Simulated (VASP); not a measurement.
BiClO:

```
Bi Cl O
1.0
     3.88551    0.00000    0.00000
     0.00000    3.88551    0.00000
     0.00000    0.00000    7.34890
Bi Cl O
2 2 2
Direct
  0.00000 0.50000 0.67096
  0.50000 0.00000 0.32904
  0.50000 0.00000 0.85280
  0.00000 0.50000 0.14720
  0.50000 0.50000 0.50000
  0.00000 0.00000 0.50000
```

Base run:

* Program: VASP 6.6.1
* Functional: r2SCAN
* Potentials or basis: VASP PAW PBE potentials, release 64 (Bi_d, Cl, O)
* Cutoff: 520 eV
* k mesh: 7 × 7 × 4
* Occupations: fermi-dirac, width 0.05 eV
* Spin: no spin polarisation

Its results: band gap on the k mesh 3.04 eV, indirect (least direct gap 3.45 eV); pressure 1.7 GPa; largest force 0.060 eV/Å.

Q: The run is repeated on the same cell with these changes: functional from r2SCAN to SCAN. What comes out?

A: Band gap on the k mesh 2.93 eV, indirect (least direct gap 3.34 eV); pressure 1.1 GPa; largest force 0.123 eV/Å.

Caveats: the PAW data sets were made with another functional, which shifts forces and pressure a little; spin-orbit coupling is left out, which as a rule narrows the gap of such compounds by several tenths of an eV.

Wall time of the runs with 6 atoms in the input: r2SCAN band structure, 14 min; SCAN band structure, 14 min. They ran on one MPI rank of Intel Xeon 6975P-C (Granite Rapids). Launch command: `mpirun -np 1 vasp_std > vasp.out`. The times give a sense of scale, and aren't a controlled comparison. The hosts were shared with other jobs.
